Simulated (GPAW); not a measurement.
Crystal: BPO4.

```
P O B
1.0
    -2.16600    2.16600    3.32000
     2.16600   -2.16600    3.32000
     2.16600    2.16600   -3.32000
P O B
1 4 1
Cartesian
  0.0000 0.0000 0.0000
  3.2057 0.5978 -0.8698
  1.5682 1.0397 4.1898
  -1.0397 1.5682 2.4502
  0.5978 1.1263 0.8698
  0.0000 2.1660 1.6600
```

Base run:

| Item | Value |
| --- | --- |
| Program | GPAW 26.7.0 |
| Functional | r2SCAN |
| Potentials or basis | GPAW PAW data sets (gpaw-data 1.2.1) |
| Cutoff | 800 eV |
| Basis | pw |
| k mesh | 6 × 6 × 6 |
| Occupations | fermi-dirac, width 0.05 eV |
| Spin | no spin polarisation |

Its results: band gap on the k mesh 8.26 eV, indirect (least direct gap 8.48 eV); pressure 3.7 GPa; largest force 1.320 eV/Å.

Task: The run is repeated on the same cell with these changes: functional from r2SCAN to LDA; potentials or basis from GPAW PAW data sets (gpaw-data 1.2.1) to the program's PAW data sets (release 1.2.1) made for this functional. What comes out?

Result: Band gap on the k mesh 7.31 eV, indirect (least direct gap 7.53 eV); pressure 1.1 GPa; largest force 1.020 eV/Å.

Caveats: the PAW data sets were made with another functional, which shifts forces and pressure a little (some runs); forces of over 1 eV/Å show positions far from the minimum, so gaps and moduli don't describe the material at rest (some runs).

Not every run made on this cell is shown here.

Wall-clock times with 6 atoms in the input: LDA band structure, 2.5 min; r2SCAN band structure, 6.8 min. They ran on one thread of Intel Xeon Platinum 8488C (Sapphire Rapids). The times give a sense of scale, and aren't a controlled comparison. The hosts were shared with other jobs, which can slow a run.
